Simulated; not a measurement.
# A point defect in Ga2O3: Ti on a Ga site, part 3 of 3

What does a Ti on a Ga site cost in Ga2O3, and how do its neighbours move? It is set in a cell of 40 host atoms, in the charges +1, 0.

DFT PBE, scalar-relativistic, plane waves, PAW.

## (13) The output, continued: Ti on a Ga site (i), charge +1, atoms relaxed at the host's cell, started again with a moment of 2 muB

Output, continued, shortened:

```text
SCF iter   4: F=—  HF=-72889.792581 eV  |F-HF|=—  |Δ(HF+E_count)|=   1.77e-7  Δρ=1.71e-6 (↑1.48e-6 ↓1.71e-6)  dr2=1.03e-7  dr2_m=2.26e-10  M=0.000 μB ∫|m|=0.000 μB  β_m=0.86  ethr=2.38e-11  ⟨swp⟩=2.0  Hψ=3125  notcnv=0
SCF iter   5: F=-72889.792581 eV  HF=-72889.792581 eV  |F-HF|=1.30e-8  |Δ(HF+E_count)|=   1.12e-8  Δρ=9.59e-7 (↑8.38e-7 ↓9.59e-7)  dr2=1.52e-8  dr2_m=2.35e-11  M=0.000 μB ∫|m|=0.000 μB  ethr=2.38e-11  ⟨swp⟩=6.2  Hψ=9745  notcnv=0
[...]
  F Makov-Payne    = -72889.571264  (F + E_corr1; no measured alignment; for a localised charge, not one spread in a band: unchecked)
  no potential alignment in this run, which stands beside a crystal: run the host's input off dft write-host-input, and read the two finished runs by dft place-levels (neither reads a slab, a wire or a sheet, whose cell leaves a vacuum)
--- Band table (eV; the first three rows and the last of 8) ---
[...]
```

## (14) More of the same log: Ti on a Ga site (i), charge +1, atoms relaxed at the host's cell, started again with a moment of 2 muB

Output, continued, shortened:

```text
[...]
--- Relaxed structure (2 steps of the walk, 2 accepted, 0 SCFs on fresh bases) ---
  F+E_penalty+E_count = -72889.79258087 eV   max|allowed force component| = 9.988e-3 eV/Å
  atoms:
    - { symbol: Ti, position: [0.7155459023999999, 0.46501755399999994, 0.07909935249999994] }
    - { symbol: Ga, position: [0.9697219578999998, 0.21517953359999997, 0.8264699991] }
[...]
    27      O      6.6151     0.0000
    28      O      6.6165     0.0000
    29      O      6.6197    -0.0000
    30      O      6.6149     0.0000
    31      O      6.6142     0.0000
    32      O      6.6392    -0.0000
    33      O      6.6393    -0.0000
    34      O      6.6406    -0.0000
    35      O      6.6411    -0.0000
    36      O      6.6361     0.0000
    37      O      6.6339     0.0000
    38      O      6.5696     0.0000
    39      O      6.5690     0.0000
  spilling = 0.002963 (of n_electrons = 350.000000)
```

It took 64 s on 8 threads of Arm Neoverse V1, shared host; peak memory 3.6 GiB.

Relaxation path:

```csv
step,energy from step 1 (eV/cell),largest force component (eV/Å)
1,0.0000,0.0106
2,0.0000,0.0100
```

Step 1 is the start. Step 2 solves the same geometry again.

For the maps the cell is shifted so that the defect's site lies at its middle.

Density in a lattice plane of the grid's cell (edges 7.64 and 7.76 Å, at 0.498 of the third edge), which holds Ti and Ga and O.

Ten even steps from ' ' (0.03 e/Å³) to '@' (32.30 e/Å³):
```
                                                
                            ....                
                            ..::..              
                                                
                                                
                                                
                                                
                                                
                      ......                    
                      ::::::..                  
                      ..::::..                  
      ..                                        
    ..::..                                      
      ....                                      
                                                
                                                
                ..==::                          
                ..@@@@..                        
                  ..::..                        
                                                
```
Columns run along the first of these edges and rows up along the second, over one cell in 24 and 20 even steps from the bottom left corner. Atoms in the plane (fractional): Ti at (0.51, 0.49), Ga at (0.39, 0.10), O at (0.62, 0.88).

ELF in the same plane.

Values, 12 rows by 12 columns:
```
0.08 0.08 0.57 0.80 0.50 0.07 0.69 0.68 0.80 0.24 0.17 0.12
0.65 0.39 0.09 0.28 0.17 0.02 0.50 0.82 0.72 0.43 0.16 0.26
0.80 0.82 0.31 0.03 0.04 0.05 0.05 0.52 0.70 0.37 0.16 0.28
0.53 0.76 0.34 0.04 0.06 0.06 0.05 0.03 0.03 0.04 0.05 0.13
0.09 0.14 0.08 0.08 0.12 0.32 0.60 0.09 0.32 0.17 0.02 0.03
0.22 0.31 0.13 0.03 0.07 0.57 0.10 0.53 0.49 0.72 0.24 0.03
0.55 0.80 0.77 0.22 0.03 0.08 0.51 0.56 0.22 0.70 0.46 0.05
0.38 0.76 0.59 0.69 0.05 0.41 0.63 0.31 0.06 0.26 0.19 0.10
0.16 0.49 0.79 0.58 0.13 0.22 0.75 0.80 0.29 0.03 0.11 0.16
0.16 0.11 0.10 0.14 0.07 0.09 0.24 0.54 0.18 0.03 0.10 0.20
0.16 0.15 0.43 0.26 0.09 0.02 0.16 0.08 0.03 0.05 0.06 0.14
0.04 0.23 0.77 0.79 0.23 0.17 0.27 0.62 0.29 0.08 0.08 0.03
```
Columns run along the first of these edges and rows up along the second, over one cell in 12 and 12 even steps from the bottom left corner. Atoms in the plane (fractional): Ti at (0.51, 0.49), Ga at (0.39, 0.10), O at (0.62, 0.88).

Both are smooth fields of the valence electrons: close to the nuclei they are not physical.

Outside the cores ELF peaks at 0.87 beside O, off the lines to its neighbours, 0.7 Å from O; 0.85 in the shell around O, 0.6 Å from O; 0.85 on the O–Ga line, 0.7 Å from O.

Both starts end within 3 meV of each other, with 0.00 and 0.00 μB.

## (15) Energies of the defect

| charge | E(defect cell) - E(host) (eV) | image and alignment correction (eV) | over the neutral state, Fermi level at the valence top (eV) | formation energy (eV) | moment over the host's (μB) | largest move (Å) | neighbours |
| --- | --- | --- | --- | --- | --- | --- | --- |
| +1 | 1270.697 | 0.288 | -3.010 | -4.81 | 0.00 | 0.05 | 3 O at 1.82 Å, 1 O at 1.87 Å |
| 0 | 1281.556 | 0.000 | 0.000 | -1.80 | 0.50 | 0.04 | 1 O at 1.85 Å, 2 O at 1.86 Å, 1 O at 1.90 Å |

Atoms are taken from and returned to the elements' standard states: Ga -3783.020 eV, Ti -2499.667 eV an atom at this level. Charged cells are corrected for image charges with the static dielectric tensor and aligned with the host's potential at far atoms (dft place-levels); the valence top of the host lies at 7.561 eV on the runs' scale, and no band-filling term is added.

```csv
Fermi level (eV),charge +1,charge 0
0.00,-4.81,-1.80
0.50,-4.30,-1.80
1.00,-3.80,-1.80
1.51,-3.30,-1.80
2.01,-2.80,-1.80
```

## (16) What came out

What follows sums up all 3 parts.

| quantity | value |
| --- | --- |
| formation energy, neutral | -1.80 eV |
| moment, neutral | 0.50 μB |
| nearest atoms after relaxation, one image of each, neutral | 1 O at 1.85 Å, 2 O at 1.86 Å, 1 O at 1.90 Å |
| level (+1/0) above the valence top | 3.01 eV (outside the gap) |

In words: The formation energy is negative (-1.80 eV) against the pure elements; that shows a strong bond to the host, and competing compounds set the real limit. The neutral defect changes the cell's moment by 0.50 μB (a fraction, from partly filled bands of the small cell). Among the charges computed the stable one is +1 at the valence top and stays so across the gap of 2.01 eV. In charge 0 the extra carrier would gain by moving to a band edge of the host at this level and cell size; a small cell and a semilocal functional both favour that, so a real bound level isn't ruled out. Levels are placed in the host's Kohn-Sham gap, which is usually too small at this level and squeezes them. With 40 host sites the defect feels its images, so energies are good to tenths of an eV at best. Other minima may exist. Where the defect's electrons or holes spill into a band, band filling in so small a cell adds more. Some runs ended without the moments they were started with.
